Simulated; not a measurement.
Input file:

```yaml
crystal:
  lattice:
    - [2.9468897351, 0.0, 0.0]
    - [0.0, 4.1675314302, 0.0]
    - [0.0, 0.0, 8.8406692053]
  atoms:
    - { symbol: Ta, position: [0.0, 0.0, 0.0] }
    - { symbol: Ta, position: [0.5, 0.5, 0.1666666667] }
    - { symbol: Ta, position: [0.0, 0.0, 0.3333333333] }
    - { symbol: Ti, position: [0.5, 0.5, 0.5] }
    - { symbol: Ti, position: [0.0, 0.0, 0.6666666667] }
    - { symbol: Ti, position: [0.5, 0.5, 0.8333333333] }
basis:
  ecutwfc: 420
kpoints:
  mp_grid: { grid: [12, 8, 4] }
hamiltonian:
  xc: pbe
scf:
  occupations: { method: gaussian, width: 0.1 }
output:
  forces: true
  stress: true
  eigenvalues: true
  populations: true
relax:
  adjacent_minimum: "off"
  f_tol: 0.01
  max_steps: 45
  cell: { stress_tol: 0.05 }
```

Launched with
```bash
dft run input.yaml --threads 2 --pin off --max-ram 5120MiB --backend cpu --events-out ev --progress --plain --runs-dir out
```

The calculation used DFT PBE, scalar-relativistic, plane waves, PAW.

From the run's log, abridged:

```
Pseudopotentials: kind: paw
Pseudopotential: Ta, paw, valence charge 13, recommended cutoff 420 eV (normal)
Pseudopotential: Ti, paw, valence charge 12, recommended cutoff 420 eV (normal)
Functional definition: PBE
Crystal: 6 atoms, lattice volume = 108.575 Å³
Basis set: ecut = 420 eV, 2085 PW (Γ), exchange–correlation on 40×60×120 points (8 copies of the dense FFT grid, shifted against one another)
Bands: 45, of which v1, the nominal top of the filled ones, is band 38 counted from 1 (37 counted from 0)
Symmetry: 8 space group operations
Space group: Pmmm (ITA 47), of the structure as read, at distance tolerance 4.8e-5 Å
k-points: 105 of 384
Initial density: superposition of atomic densities (neutral atoms: chi_scale 0, normalization atom), corrected by the library's trained network
Initial wavefunctions: pseudopotential atomic-orbital guess
Functional: x = pbe(κ = 0.804, μ = 0.21951497), c = pbe(β = 0.06672455)
SCF iter   1: F=—  HF=-37294.792819 eV  |F-HF|=—  |Δ(HF+E_count)|=         —  Δρ=3.71e-3  dr2=2.76e-2  ethr=1.77e-3  ⟨swp⟩=6.3  Hψ=18881  notcnv=0
SCF iter   2: F=—  HF=-37294.793311 eV  |F-HF|=—  |Δ(HF+E_count)|=   4.92e-4  Δρ=2.09e-3  dr2=7.19e-3  ethr=3.68e-5  ⟨swp⟩=1.7  Hψ=5815  notcnv=0  defer=1
SCF iter   3: F=—  HF=-37294.793771 eV  |F-HF|=—  |Δ(HF+E_count)|=   4.60e-4  Δρ=3.93e-4  dr2=1.44e-4  ethr=9.58e-6  ⟨swp⟩=2.0  Hψ=5166  notcnv=0  defer=1
SCF iter   4: F=—  HF=-37294.793764 eV  |F-HF|=—  |Δ(HF+E_count)|=   6.78e-6  Δρ=1.41e-4  dr2=1.85e-5  ethr=1.92e-7  ⟨swp⟩=2.3  Hψ=6481  notcnv=0  defer=1
SCF iter   5: F=—  HF=-37294.793868 eV  |F-HF|=—  |Δ(HF+E_count)|=   1.04e-4  Δρ=2.74e-5  dr2=9.69e-7  ethr=2.47e-8  ⟨swp⟩=2.0  Hψ=5220  notcnv=0  defer=1
SCF iter   6: F=-37294.793868 eV  HF=-37294.793868 eV  |F-HF|=2.61e-8  |Δ(HF+E_count)|=   1.14e-7  Δρ=6.64e-6  dr2=6.06e-8  ethr=1.33e-10  ⟨swp⟩=9.7  Hψ=18546  notcnv=0
the search or the solves at the SCF's close seem to have found levels that the self-consistency loop had missed (the run counts 1). By its estimate they hold under 1e-12 electrons; where the run keeps them, the occupations were computed again with them
SCF 1 converged in 6 iterations: F = -37294.793868 eV  dr2 = 6.06e-8
relax step   1: F+E_penalty+E_count = -37294.79386827 eV  Δ(F+E_penalty+E_count) = +0.000e0 eV  max|allowed force component| = 6.441e-1 eV/Å  Δτ_max = 0.0000 Å  P = +0.614 GPa  Ω = 108.575 Å³  (6 SCF iters, dr2 threshold 1.00e-7 eV, accepted)
Crystal: 6 atoms, lattice volume = 110.049 Å³
Basis set: ecut = 420 eV, 2143 PW (Γ), exchange–correlation on 40×60×120 points (8 copies of the dense FFT grid, shifted against one another)
Initial density: handed on by an earlier stage of this run
Initial wavefunctions: those handed on with the density
SCF iter   1: F=—  HF=-37295.156479 eV  |F-HF|=—  |Δ(HF+E_count)|=         —  Δρ=3.42e-2  dr2=1.27e1  ethr=3.10e-3  ⟨swp⟩=10.4  Hψ=20545  notcnv=0  defer=1
SCF iter   2: F=—  HF=-37294.788976 eV  |F-HF|=—  |Δ(HF+E_count)|=   3.68e-1  Δρ=1.52e-2  dr2=2.67e0  ethr=3.10e-3  ⟨swp⟩=2.4  Hψ=5886  notcnv=0  defer=74
SCF iter   3: F=—  HF=-37294.682257 eV  |F-HF|=—  |Δ(HF+E_count)|=   1.07e-1  Δρ=2.62e-3  dr2=2.02e-2  ethr=3.10e-3  ⟨swp⟩=1.6  Hψ=4821  notcnv=0  defer=75
SCF iter   4: F=—  HF=-37294.682107 eV  |F-HF|=—  |Δ(HF+E_count)|=   1.50e-4  Δρ=8.68e-4  dr2=1.36e-3  ethr=2.69e-5  ⟨swp⟩=2.2  Hψ=6561  notcnv=0  defer=122
SCF iter   5: F=—  HF=-37294.681968 eV  |F-HF|=—  |Δ(HF+E_count)|=   1.39e-4  Δρ=1.69e-4  dr2=6.32e-5  ethr=1.81e-6  ⟨swp⟩=2.0  Hψ=5780  notcnv=0  defer=122
SCF iter   6: F=—  HF=-37294.681997 eV  |F-HF|=—  |Δ(HF+E_count)|=   2.83e-5  Δρ=4.90e-5  dr2=3.51e-6  ethr=8.42e-8  ⟨swp⟩=2.0  Hψ=5777  notcnv=0  defer=121
SCF iter   7: F=-37294.681996 eV  HF=-37294.681996 eV  |F-HF|=8.77e-8  |Δ(HF+E_count)|=   5.11e-7  Δρ=1.13e-5  dr2=1.66e-7  ethr=8.00e-10  ⟨swp⟩=11.6  Hψ=20656  notcnv=0
the search or the solves at the SCF's close seem to have found levels that the self-consistency loop had missed (the run counts 3). By its estimate they hold under 1e-12 electrons; where the run keeps them, the occupations were computed again with them
SCF 2 converged in 7 iterations: F = -37294.681996 eV  dr2 = 1.66e-7
relax step   2: F+E_penalty+E_count = -37294.68199598 eV  Δ(F+E_penalty+E_count) = +1.119e-1 eV  max|allowed force component| = 1.279e0 eV/Å  Δτ_max = 0.1950 Å  P = -2.737 GPa  Ω = 110.049 Å³  energy of the carried Pulay correction = -3.396e-4 eV  (7 SCF iters, dr2 threshold 6.00e-7 eV, rejected (line search))
Crystal: 6 atoms, lattice volume = 108.604 Å³
Basis set: ecut = 420 eV, 2107 PW (Γ), exchange–correlation on 40×60×120 points (8 copies of the dense FFT grid, shifted against one another)
SCF iter   1: F=—  HF=-37295.053519 eV  |F-HF|=—  |Δ(HF+E_count)|=         —  Δρ=2.04e-2  dr2=4.30e0  ethr=3.10e-3  ⟨swp⟩=10.5  Hψ=18184  notcnv=0
SCF iter   2: F=—  HF=-37294.921222 eV  |F-HF|=—  |Δ(HF+E_count)|=   1.32e-1  Δρ=9.39e-3  dr2=9.84e-1  ethr=3.10e-3  ⟨swp⟩=1.2  Hψ=5591  notcnv=0  defer=9
SCF iter   3: F=—  HF=-37294.881169 eV  |F-HF|=—  |Δ(HF+E_count)|=   4.01e-2  Δρ=1.58e-3  dr2=2.55e-3  ethr=1.31e-3  ⟨swp⟩=2.4  Hψ=5213  notcnv=0  defer=65
SCF iter   4: F=—  HF=-37294.881032 eV  |F-HF|=—  |Δ(HF+E_count)|=   1.36e-4  Δρ=4.04e-4  dr2=7.04e-4  ethr=3.40e-6  ⟨swp⟩=2.1  Hψ=6100  notcnv=0  defer=87
SCF iter   5: F=—  HF=-37294.880984 eV  |F-HF|=—  |Δ(HF+E_count)|=   4.83e-5  Δρ=9.32e-5  dr2=1.05e-5  ethr=9.39e-7  ⟨swp⟩=1.6  Hψ=4742  notcnv=0  defer=87
SCF iter   6: F=—  HF=-37294.880959 eV  |F-HF|=—  |Δ(HF+E_count)|=   2.54e-5  Δρ=3.13e-5  dr2=9.77e-7  ethr=1.40e-8  ⟨swp⟩=2.0  Hψ=7019  notcnv=0  defer=86
SCF iter   7: F=—  HF=-37294.880958 eV  |F-HF|=—  |Δ(HF+E_count)|=   6.98e-7  Δρ=7.69e-6  dr2=1.27e-7  ethr=1.30e-9  ⟨swp⟩=2.0  Hψ=7109  notcnv=0  defer=100
SCF iter   8: F=—  HF=-37294.880958 eV  |F-HF|=—  |Δ(HF+E_count)|=   3.68e-9  Δρ=1.40e-6  dr2=6.36e-9  ethr=1.70e-10  ⟨swp⟩=2.0  Hψ=5231  notcnv=0  defer=100
SCF iter   9: F=—  HF=-37294.880958 eV  |F-HF|=—  |Δ(HF+E_count)|=  7.28e-11  Δρ=3.10e-7  dr2=3.21e-10  ethr=8.48e-12  ⟨swp⟩=1.8  Hψ=4799  notcnv=0  defer=100
SCF iter  10: F=-37294.880958 eV  HF=-37294.880958 eV  |F-HF|=1.46e-11  |Δ(HF+E_count)|=  1.46e-11  Δρ=5.25e-8  dr2=2.48e-12  ethr=1.00e-12  ⟨swp⟩=10.0  Hψ=17831  notcnv=0
the search or the solves at the SCF's close seem to have found levels that the self-consistency loop had missed (the run counts 2). By its estimate they hold under 1e-12 electrons; where the run keeps them, the occupations were computed again with them
SCF 3 converged in 10 iterations: F = -37294.880958 eV  dr2 = 2.48e-12
relax step   3: F+E_penalty+E_count = -37294.88095806 eV  Δ(F+E_penalty+E_count) = -8.709e-2 eV  max|allowed force component| = 1.082e-1 eV/Å  Δτ_max = 0.0758 Å  P = -0.578 GPa  Ω = 108.604 Å³  energy of the carried Pulay correction = -6.790e-6 eV  (10 SCF iters, accepted)
Crystal: 6 atoms, lattice volume = 107.800 Å³
Basis set: ecut = 420 eV, 2103 PW (Γ), exchange–correlation on 40×60×120 points (8 copies of the dense FFT grid, shifted against one another)
SCF iter   1: F=—  HF=-37294.945864 eV  |F-HF|=—  |Δ(HF+E_count)|=         —  Δρ=7.83e-3  dr2=5.96e-1  ethr=7.95e-4  ⟨swp⟩=1.0  Hψ=25375  notcnv=0
   ...
SCF iter   3: F=—  HF=-37295.323245 eV  |F-HF|=—  |Δ(HF+E_count)|=   6.11e-5  Δρ=6.27e-5  dr2=2.35e-6  ethr=2.82e-6  ⟨swp⟩=1.0  Hψ=4725  notcnv=0
SCF iter   4: F=—  HF=-37295.323352 eV  |F-HF|=—  |Δ(HF+E_count)|=   1.06e-4  Δρ=1.95e-5  dr2=3.26e-7  ethr=3.13e-9  ⟨swp⟩=2.2  Hψ=8474  notcnv=0
SCF iter   5: F=—  HF=-37295.323352 eV  |F-HF|=—  |Δ(HF+E_count)|=  8.95e-10  Δρ=4.39e-6  dr2=3.03e-8  ethr=4.35e-10  ⟨swp⟩=2.2  Hψ=7260  notcnv=0
SCF iter   6: F=-37295.323352 eV  HF=-37295.323352 eV  |F-HF|=3.49e-10  |Δ(HF+E_count)|=  8.88e-10  Δρ=8.86e-7  dr2=7.92e-10  ethr=1.87e-11  ⟨swp⟩=6.5  Hψ=19900  notcnv=0
SCF 14 converged in 6 iterations: F = -37295.323352 eV  dr2 = 7.92e-10
relax step  14: F+E_penalty+E_count = -37295.32335160 eV  Δ(F+E_penalty+E_count) = -3.675e-5 eV  max|allowed force component| = 3.055e-3 eV/Å  Δτ_max = 0.0031 Å  P = -0.044 GPa  Ω = 106.311 Å³  energy of the carried Pulay correction = +5.303e-4 eV  (6 SCF iters, dr2 threshold 1.41e-8 eV, accepted)
Crystal: 6 atoms, lattice volume = 106.264 Å³
SCF iter   1: F=—  HF=-37295.323258 eV  |F-HF|=—  |Δ(HF+E_count)|=         —  Δρ=6.52e-5  dr2=1.06e-5  ethr=1.46e-8  ⟨swp⟩=2.6  Hψ=23694  notcnv=0
SCF iter   2: F=—  HF=-37295.323369 eV  |F-HF|=—  |Δ(HF+E_count)|=   1.11e-4  Δρ=2.99e-5  dr2=1.90e-6  ethr=1.42e-8  ⟨swp⟩=1.2  Hψ=4753  notcnv=0
SCF iter   3: F=—  HF=-37295.323367 eV  |F-HF|=—  |Δ(HF+E_count)|=   1.66e-6  Δρ=6.16e-6  dr2=4.55e-8  ethr=2.54e-9  ⟨swp⟩=1.9  Hψ=5362  notcnv=0
SCF iter   4: F=-37295.323367 eV  HF=-37295.323367 eV  |F-HF|=2.64e-9  |Δ(HF+E_count)|=   4.67e-9  Δρ=1.39e-6  dr2=3.43e-9  ethr=6.06e-11  ⟨swp⟩=2.0  Hψ=7349  notcnv=0
SCF iter   5: F=-37295.323367 eV  HF=-37295.323367 eV  |F-HF|=4.37e-11  |Δ(HF+E_count)|=  4.51e-10  Δρ=3.63e-7  dr2=1.38e-10  ethr=4.58e-12  ⟨swp⟩=2.0  Hψ=7108  notcnv=0
SCF iter   6: F=-37295.323367 eV  HF=-37295.323367 eV  |F-HF|=2.18e-11  |Δ(HF+E_count)|=  1.46e-11  Δρ=1.01e-7  dr2=1.31e-11  ethr=1.00e-12  ⟨swp⟩=2.3  Hψ=13313  notcnv=0
SCF 15 converged in 6 iterations: F = -37295.323367 eV  dr2 = 1.31e-11
relax step  15: F+E_penalty+E_count = -37295.32336718 eV  Δ(F+E_penalty+E_count) = -1.558e-5 eV  max|allowed force component| = 1.381e-3 eV/Å  Δτ_max = 0.0002 Å  P = +0.024 GPa  Ω = 106.264 Å³  energy of the carried Pulay correction = +5.415e-4 eV  (6 SCF iters, dr2 threshold 7.19e-9 eV, accepted)
Basis set: ecut = 420 eV, 2101 PW (Γ), exchange–correlation on 48×48×144 points (8 copies of the dense FFT grid, shifted against one another)
Initial wavefunctions: pseudopotential atomic-orbital guess (no wavefunctions were taken with the density)
SCF iter   1: F=—  HF=-37295.334397 eV  |F-HF|=—  |Δ(HF+E_count)|=         —  Δρ=6.14e-4  dr2=2.96e-5  ethr=9.33e-7  ⟨swp⟩=3.1  Hψ=29477  notcnv=0
SCF iter   2: F=—  HF=-37295.334604 eV  |F-HF|=—  |Δ(HF+E_count)|=   2.07e-4  Δρ=3.16e-4  dr2=9.43e-6  ethr=3.95e-8  ⟨swp⟩=2.0  Hψ=8300  notcnv=0
SCF iter   3: F=—  HF=-37295.334719 eV  |F-HF|=—  |Δ(HF+E_count)|=   1.15e-4  Δρ=3.87e-5  dr2=3.04e-7  ethr=1.26e-8  ⟨swp⟩=2.1  Hψ=8306  notcnv=0
SCF iter   4: F=—  HF=-37295.334719 eV  |F-HF|=—  |Δ(HF+E_count)|=   1.35e-7  Δρ=4.52e-6  dr2=3.44e-8  ethr=4.05e-10  ⟨swp⟩=3.0  Hψ=9240  notcnv=0
SCF iter   5: F=—  HF=-37295.334719 eV  |F-HF|=—  |Δ(HF+E_count)|=   6.07e-9  Δρ=1.92e-6  dr2=7.68e-9  ethr=4.59e-11  ⟨swp⟩=1.0  Hψ=4727  notcnv=0
SCF iter   6: F=—  HF=-37295.334719 eV  |F-HF|=—  |Δ(HF+E_count)|=  3.20e-10  Δρ=2.96e-7  dr2=1.26e-10  ethr=1.02e-11  ⟨swp⟩=2.0  Hψ=5546  notcnv=0
SCF iter   7: F=-37295.334719 eV  HF=-37295.334719 eV  |F-HF|=7.28e-12  |Δ(HF+E_count)|=  2.18e-11  Δρ=4.95e-8  dr2=3.21e-12  ethr=1.00e-12  ⟨swp⟩=5.5  Hψ=15738  notcnv=0
SCF 16 converged in 7 iterations: F = -37295.334719 eV  dr2 = 3.21e-12
Crystal: 6 atoms, lattice volume = 106.417 Å³
SCF iter   1: F=—  HF=-37295.335761 eV  |F-HF|=—  |Δ(HF+E_count)|=         —  Δρ=1.03e-3  dr2=8.41e-3  ethr=1.12e-5  ⟨swp⟩=1.8  Hψ=22186  notcnv=0
SCF iter   2: F=—  HF=-37295.335581 eV  |F-HF|=—  |Δ(HF+E_count)|=   1.80e-4  Δρ=4.87e-4  dr2=1.53e-3  ethr=1.12e-5  ⟨swp⟩=1.0  Hψ=4725  notcnv=0
SCF iter   3: F=—  HF=-37295.335542 eV  |F-HF|=—  |Δ(HF+E_count)|=   3.84e-5  Δρ=9.46e-5  dr2=5.31e-6  ethr=2.04e-6  ⟨swp⟩=1.0  Hψ=4725  notcnv=0
SCF iter   4: F=—  HF=-37295.335403 eV  |F-HF|=—  |Δ(HF+E_count)|=   1.40e-4  Δρ=2.06e-5  dr2=5.99e-7  ethr=7.08e-9  ⟨swp⟩=2.1  Hψ=5768  notcnv=0
SCF iter   5: F=-37295.335402 eV  HF=-37295.335402 eV  |F-HF|=5.78e-9  |Δ(HF+E_count)|=   3.39e-8  Δρ=4.47e-6  dr2=1.62e-8  ethr=7.99e-10  ⟨swp⟩=2.0  Hψ=6201  notcnv=0
SCF iter   6: F=-37295.335402 eV  HF=-37295.335402 eV  |F-HF|=9.75e-10  |Δ(HF+E_count)|=  6.55e-11  Δρ=1.22e-6  dr2=1.57e-9  ethr=2.16e-11  ⟨swp⟩=3.1  Hψ=14263  notcnv=0
SCF 17 converged in 6 iterations: F = -37295.335402 eV  dr2 = 1.57e-9
relax step  17: F+E_penalty+E_count = -37295.33540248 eV  Δ(F+E_penalty+E_count) = -6.837e-4 eV  max|allowed force component| = 5.631e-3 eV/Å  Δτ_max = 0.0027 Å  P = +0.042 GPa  Ω = 106.417 Å³  energy of the carried Pulay correction = -3.661e-5 eV  (6 SCF iters, dr2 threshold 3.78e-7 eV, accepted)
Crystal: 6 atoms, lattice volume = 106.464 Å³
SCF iter   1: F=—  HF=-37295.335663 eV  |F-HF|=—  |Δ(HF+E_count)|=         —  Δρ=5.48e-4  dr2=3.47e-3  ethr=4.64e-6  ⟨swp⟩=1.0  Hψ=18234  notcnv=0
SCF iter   2: F=—  HF=-37295.335599 eV  |F-HF|=—  |Δ(HF+E_count)|=   6.39e-5  Δρ=2.37e-4  dr2=6.47e-4  ethr=4.62e-6  ⟨swp⟩=1.0  Hψ=4725  notcnv=0
SCF iter   3: F=—  HF=-37295.335582 eV  |F-HF|=—  |Δ(HF+E_count)|=   1.68e-5  Δρ=4.06e-5  dr2=1.01e-6  ethr=8.62e-7  ⟨swp⟩=1.0  Hψ=4726  notcnv=0
SCF iter   4: F=—  HF=-37295.335442 eV  |F-HF|=—  |Δ(HF+E_count)|=   1.40e-4  Δρ=1.02e-5  dr2=1.08e-7  ethr=1.34e-9  ⟨swp⟩=2.1  Hψ=6117  notcnv=0
SCF iter   5: F=-37295.335442 eV  HF=-37295.335442 eV  |F-HF|=9.64e-9  |Δ(HF+E_count)|=   3.61e-9  Δρ=2.28e-6  dr2=1.22e-8  ethr=1.45e-10  ⟨swp⟩=2.1  Hψ=5572  notcnv=0
SCF iter   6: F=-37295.335442 eV  HF=-37295.335442 eV  |F-HF|=4.51e-10  |Δ(HF+E_count)|=  1.89e-10  Δρ=6.44e-7  dr2=5.44e-10  ethr=1.63e-11  ⟨swp⟩=3.8  Hψ=16327  notcnv=0
the search or the solves at the SCF's close seem to have found levels that the self-consistency loop had missed (the run counts 1). By its estimate they hold under 1e-12 electrons; where the run keeps them, the occupations were computed again with them
SCF 18 converged in 6 iterations: F = -37295.335442 eV  dr2 = 5.44e-10
relax step  18: F+E_penalty+E_count = -37295.33544231 eV  Δ(F+E_penalty+E_count) = -3.983e-5 eV  max|allowed force component| = 5.381e-4 eV/Å  Δτ_max = 0.0014 Å  P = -0.002 GPa  Ω = 106.464 Å³  energy of the carried Pulay correction = -4.800e-5 eV  (6 SCF iters, dr2 threshold 1.61e-8 eV, accepted)
SCF iter   1: F=—  HF=-37295.335613 eV  |F-HF|=—  |Δ(HF+E_count)|=         —  Δρ=1.03e-4  dr2=2.42e-7  ethr=8.71e-7  ⟨swp⟩=3.1  Hψ=29573  notcnv=0
SCF iter   2: F=—  HF=-37295.335491 eV  |F-HF|=—  |Δ(HF+E_count)|=   1.22e-4  Δρ=5.21e-5  dr2=6.26e-8  ethr=3.22e-10  ⟨swp⟩=2.9  Hψ=9153  notcnv=0
SCF iter   3: F=—  HF=-37295.335497 eV  |F-HF|=—  |Δ(HF+E_count)|=   5.69e-6  Δρ=1.51e-6  dr2=1.13e-9  ethr=8.35e-11  ⟨swp⟩=1.0  Hψ=4728  notcnv=0
SCF iter   4: F=—  HF=-37295.335497 eV  |F-HF|=—  |Δ(HF+E_count)|=   2.74e-9  Δρ=3.58e-7  dr2=1.33e-10  ethr=1.51e-12  ⟨swp⟩=2.1  Hψ=6315  notcnv=0
SCF iter   5: F=-37295.335497 eV  HF=-37295.335497 eV  |F-HF|=0.00e0  |Δ(HF+E_count)|=  2.91e-11  Δρ=7.44e-8  dr2=5.85e-12  ethr=1.00e-12  ⟨swp⟩=1.0  Hψ=4725  notcnv=0
SCF iter   6: F=-37295.335497 eV  HF=-37295.335497 eV  |F-HF|=0.00e0  |Δ(HF+E_count)|=    0.00e0  Δρ=1.05e-8  dr2=1.57e-13  ethr=1.00e-12  ⟨swp⟩=1.0  Hψ=4725  notcnv=0
SCF iter   7: F=-37295.335497 eV  HF=-37295.335497 eV  |F-HF|=7.28e-12  |Δ(HF+E_count)|=  7.28e-12  Δρ=5.71e-9  dr2=4.94e-14  ethr=1.00e-12  ⟨swp⟩=1.0  Hψ=4725  notcnv=0
SCF iter   8: F=-37295.335497 eV  HF=-37295.335497 eV  |F-HF|=7.28e-12  |Δ(HF+E_count)|=    0.00e0  Δρ=2.17e-9  dr2=6.12e-15  ethr=1.00e-12  ⟨swp⟩=1.0  Hψ=4725  notcnv=0
SCF iter   9: F=-37295.335497 eV  HF=-37295.335497 eV  |F-HF|=2.18e-11  |Δ(HF+E_count)|=  7.28e-12  Δρ=7.97e-10  dr2=1.12e-15  ethr=1.00e-12  ⟨swp⟩=1.5  Hψ=10338  notcnv=0
SCF 19 converged in 9 iterations: F = -37295.335497 eV  dr2 = 1.12e-15
SCF converged after 9 iterations
Free energy (F): -37295.335497 eV
Harris-Foulkes:  -37295.335497 eV  (|F-HF|=2.18e-11)
Internal energy: -37295.276889 eV  (E = F + TS)
E sigma→0 (E₀):  -37295.306193 eV
Entropy (-TS):   -0.058607 eV (-9.768 meV/atom)
Fermi energy:    15.900407 eV
--- Per-component energies (eV) ---
  E_band       = -790.050341
  E_kinetic    = 1914.860028
  E_local      = -4098.851391  (includes V_loc(G=0)·N_el)
  E_nonlocal   = 68.845425
  E_hartree    = 1577.039990
  E_xc         = -947.407582
  E_vxc        = -977.511338  (∫ρ·V_xc dr)
  E_paw        = -28332.616280  (= ΣΔE_a)
  E_vpaw       = -851.473869  (= ΣTr[D̂ρ^β])
  E_aug_tail   = 0.000824  (compensation charges beyond the density's cutoff)
  E_ewald      = -7477.147903
  E_smearing   = -0.058607  (= −TS)
--- Forces (eV/Å), atoms counted from 1 ---
  atom   1  Ta     0.00000000     0.00000000    -0.00052506
  atom   2  Ta     0.00000000     0.00000000     0.00000000
  atom   3  Ta     0.00000000     0.00000000     0.00052506
  atom   4  Ti     0.00000000     0.00000000    -0.00004088
  atom   5  Ti     0.00000000     0.00000000     0.00000000
  atom   6  Ti     0.00000000     0.00000000     0.00004088
--- Stress (GPa, compression-positive) ---
        0.004206       0.000000       0.000000
        0.000000      -0.021959       0.000000
        0.000000       0.000000       0.013517
  P = ⅓ Tr σ = -0.0014 GPa (-0.014 kbar)
--- Band table (eV; the first three rows and the last of 105) ---
  k-point 0: bands = ["-51.2910", "-51.2532", "-51.1093", "-40.5661", "-40.3744", "-40.3489", "-18.0178", "-17.9752", "-17.9540", "-17.8870", "-17.7303", "-17.7171", "-17.4790", "-17.3786", "-17.3771", "-16.8889", "-16.8590", "-16.8471", "-16.6892", "-16.5848", "-16.5791", "-16.5142", "-16.4860", "-16.4849", "8.6295", "10.8926", "11.3187", "12.5144", "12.5751", "13.8266", "14.0333", "14.1150", "14.4522", "16.4789", "16.5965", "16.6137", "16.6642", "16.7703", "16.9035", "16.9894", "17.1834", "17.2418", "17.5022", "17.5042", "17.9322"]
  k-point 1: bands = ["-51.2910", "-51.2532", "-51.1093", "-40.5661", "-40.3744", "-40.3489", "-18.0170", "-17.9750", "-17.9538", "-17.8879", "-17.7307", "-17.7175", "-17.4797", "-17.3780", "-17.3766", "-16.8897", "-16.8596", "-16.8476", "-16.6824", "-16.5841", "-16.5785", "-16.5194", "-16.4864", "-16.4853", "8.6996", "10.3745", "11.9693", "12.5371", "12.6053", "13.6317", "13.7760", "14.0312", "14.8812", "16.3980", "16.4956", "16.6322", "16.6552", "16.7263", "16.8338", "16.8984", "16.9812", "17.1224", "17.4027", "17.4898", "17.9590"]
  k-point 2: bands = ["-51.2910", "-51.2533", "-51.1093", "-40.5661", "-40.3744", "-40.3489", "-18.0162", "-17.9748", "-17.9537", "-17.8888", "-17.7312", "-17.7179", "-17.4805", "-17.3775", "-17.3761", "-16.8904", "-16.8603", "-16.8481", "-16.6752", "-16.5834", "-16.5779", "-16.5252", "-16.4868", "-16.4856", "8.7856", "10.0757", "12.5598", "12.5640", "12.5964", "13.2952", "13.6264", "13.9512", "15.4783", "15.7119", "16.5127", "16.6516", "16.7998", "16.8127", "16.8685", "16.9160", "16.9723", "17.0599", "17.0644", "17.1419", "18.3769"]
  k-point 104: bands = ["-51.2429", "-51.2386", "-51.1286", "-40.5176", "-40.3649", "-40.3578", "-18.2704", "-18.2693", "-17.9308", "-17.9163", "-17.8381", "-17.7195", "-17.6853", "-17.4503", "-17.4459", "-17.0031", "-17.0008", "-16.7871", "-16.6824", "-16.6539", "-16.6479", "-16.6084", "-16.5034", "-16.5010", "12.3149", "12.3493", "13.4668", "13.6335", "14.3179", "14.3299", "14.5621", "14.6216", "14.9825", "15.2663", "15.3016", "15.3021", "15.5534", "15.5621", "16.3313", "16.3369", "16.6362", "16.6423", "18.5828", "18.6417", "18.8800"]
--- Relaxed structure (17 steps of the walk, 15 accepted, 2 SCFs on fresh bases) ---
  F+E_penalty+E_count = -37295.33549652 eV   max|allowed force component| = 5.251e-4 eV/Å   (the final SCF, on the basis selected at the relaxed cell)
  cell:  # Å, volume = 106.4639 Å³
    - [3.29717340, 0.0, 0.0]
    - [0.0, 3.33762112, 0.0]
    - [0.0, 0.0, 9.67438466]
  atoms:
    - { symbol: Ta, position: [0.0, 0.0, -0.00289255] }
    - { symbol: Ta, position: [0.49999999, 0.5, 0.16666666] }
    - { symbol: Ta, position: [0.0, 0.0, 0.33622588] }
    - { symbol: Ti, position: [0.49999999, 0.5, 0.50249325] }
    - { symbol: Ti, position: [0.0, 0.0, 0.66666666] }
    - { symbol: Ti, position: [0.49999999, 0.5, 0.83084007] }
--- Löwdin populations: 6 sites ---
  site symbol q [e]
     0     Ta     13.0165
     1     Ta     12.9547
     2     Ta     13.0165
     3     Ti     11.7885
     4     Ti     11.8022
     5     Ti     11.7885
  spilling = 0.008441 (of n_electrons = 75.000000)
```

The relaxation met its thresholds.

Time: 4.1 min on 2 threads of Arm Neoverse V2, with other jobs on the host, peak memory 0.66 GiB.

Spin–orbit coupling is left out, which can shift energies with elements as heavy as these. Spin polarisation was left out, and a magnetic state may lie lower.